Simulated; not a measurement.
# Li₃As: the gap from level to level

A database entry relaxed whole under PBEsol at zero pressure (P6_3/mmc, No. 194):

```
Li As
1.0
     4.32903    0.00000    0.00000
    -2.16451    3.74905    0.00000
     0.00000    0.00000    7.73017
Li As
6 2
Direct
  0.00000 0.00000 0.25000
  0.00000 0.00000 0.75000
  0.33333 0.66667 0.58471
  0.66667 0.33333 0.08471
  0.33333 0.66667 0.91529
  0.66667 0.33333 0.41529
  0.33333 0.66667 0.25000
  0.66667 0.33333 0.75000
```

Its volume is 15.68 Å³ an atom, -3.6 % against the entry's 16.27, which is old or was flagged in a check.

Single points on this cell with plane-wave PAW DFT (hybrids 420 eV; fermi-dirac occupations of width 0.020 eV; no moments): HSE06 on a 6×6×4 Γ-centred mesh; PBE0 on a 6×6×4 Γ-centred mesh. A PBEsol run on the same cell placed the band edges, to judge whether these meshes hold them.

Question: How do gap, pressure and charges move from level to level?

Answer: The runs give:

| level | gap (eV), or kind | pressure (GPa) | Bader charge of Li (e) | Bader charge of As (e) |
| --- | --- | --- | --- | --- |
| HSE06 | 1.15 | 0.3 | +0.85 | -2.54 |
| PBE0 | 1.76 | 0.3 | +0.85 | -2.54 |

PBE0 keeps its exact exchange at long range, where HSE06 screens it, and its gap is wider by 0.61 eV on their common mesh.

Caveats: the relaxation kept the start's symmetry; HSE06 is read on its mesh and at the zone's corners, PBE0 on its mesh alone; hybrid pressures are good to a few tenths of a GPa; no spin-orbit coupling, which narrows gaps of heavier elements; pressure is positive in compression.

Timing: 4 timed runs behind this (inputs of 8 atoms) needed 11 s to 5.3 min of wall time each, on 2 threads of Intel Xeon Platinum 8488C (Sapphire Rapids). Launch command: `dft run input.yaml --threads 2 --pin off --max-ram 5632MiB --backend cpu --events-out ev --progress --plain --runs-dir out`. The hosts were shared with other jobs. The program was a development build.
